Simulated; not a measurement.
A plane-wave DFT run (scalar-relativistic PAW potentials unless the input names others): input and command.

```yaml
crystal:
  lattice:
    - [6.0743081926, 0.0, 0.0]
    - [-3.0371540963, 5.2605052052, 0.0]
    - [0.0, 0.0, 3.2575518626]
  atoms:
    - { symbol: Mn, position: [0.7437443887, 0.0, 0.5], spin: 1.86 }
    - { symbol: Mn, position: [0.0, 0.7437443887, 0.5], spin: 1.86 }
    - { symbol: Mn, position: [0.2562556113, 0.2562556113, 0.5], spin: 1.86 }
    - { symbol: Mn, position: [0.3996195993, 0.0, 0.0], spin: 1.86 }
    - { symbol: Mn, position: [0.0, 0.3996195993, 0.0], spin: 1.86 }
    - { symbol: Mn, position: [0.6003804007, 0.6003804007, 0.0], spin: 1.86 }
    - { symbol: P, position: [0.3333333333, 0.6666666667, 0.5] }
    - { symbol: P, position: [0.6666666667, 0.3333333333, 0.5] }
    - { symbol: P, position: [0.0, 0.0, 0.0] }
basis:
  ecutwfc: 420
kpoints:
  mp_grid: { grid: [6, 6, 12] }
hamiltonian:
  xc: pbe
scf:
  occupations: { method: fermi_dirac, width: 0.3 }
  n_extra_bands: 0
  max_iter: 100
output:
  forces: true
  eigenvalues: true
  stress: true
magnetization:
  spin_polarized: true
```

```bash
dft run input.yaml --threads 4 --pin off --max-ram 10240MiB --backend cpu --events-out ev --progress --plain --runs-dir out
```

Will this input run?

The program refuses it, because of too few bands (scf.n_extra_bands: not typed → 0). Also changed, but not at fault: scf.occupations: {"method": "gaussian", "width": 0.1} → {"method": "fermi_dirac", "width": 0.3}. With the sound run's settings it is accepted.

Abridged log:
```
Error: inconsistent input (scf.n_extra_bands): n_bands = 53 cannot host the net starting moment |Σ_I m_I| = 11.1600 μB: with N_el = 105 the majority spin channel must hold (N_el + |M|)/2 = 58.0800 electrons at no more than one per band — at least 59 bands (53 bands cap the reachable moment at 2·n_bands − N_el = 1.0000 μB); raise scf.n_extra_bands until at least 59 bands are solved (omitted, it auto-derives to 74)
```